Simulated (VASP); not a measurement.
## NiS under changes of volume

One of the cells (13.834 Å³/atom); the others are scaled copies at fixed shape and fractional positions:

```
Ni S
1.0
     3.44768    0.00000    0.00000
    -1.72384    2.98578    0.00000
     0.00000    0.00000    5.37537
Ni S
2 2
Direct
  0.00000 0.00000 0.50000
  0.00000 0.00000 0.00000
  0.66667 0.33333 0.75000
  0.33333 0.66667 0.25000
```

| Property | Result |
| --- | --- |
| Program | VASP 6.6.1 |
| Functional | PBE |
| Potentials or basis | VASP PAW PBE potentials, release 64 (Ni, S) |
| Cutoff | 520 eV |
| k mesh | 9 × 9 × 5 |
| Occupations | fermi-dirac, width 0.05 eV |
| Spin | collinear spin, ferromagnetic start |
| Starting moments | [1.0, 1.0, 0.0, 0.0] μB |

```csv
volume (Å³/atom),energy over the lowest point (meV/atom),pressure (GPa)
12.749,?,?
13.020,4.39,4.1
13.291,0.00,1.1
13.834,5.27,-4.0
14.105,13.94,-6.2
14.376,26.06,-8.1
```

Task: What does the run at 12.749 Å³/atom give?

Result: Energy over the lowest point 14.23 meV/atom; pressure 7.5 GPa.

Worked out: A Birch-Murnaghan fit of order 3 (a polynomial in V^(-2/3)) to the other rows has its minimum at 13.40 Å³/atom with B0 = V·E''(V) = 135 GPa and B' = 4.6 at fixed shape and positions, which overstates the stiffness. It gives 14.21 meV/atom at 12.749 Å³/atom, against the run's 14.23, and -dE/dV = 7.5 GPa, against 7.5.

Energies are extrapolated to zero smearing.

Run times: 6 timed runs behind this (PBE equation of state; inputs of 4 atoms) took 96 s to 2.3 min of wall time each (median 2.1 min), on one MPI rank of Intel Xeon Platinum 8488C (Sapphire Rapids). Launch command: `mpirun -np 1 vasp_std > vasp.out`. The hosts were shared with other jobs.
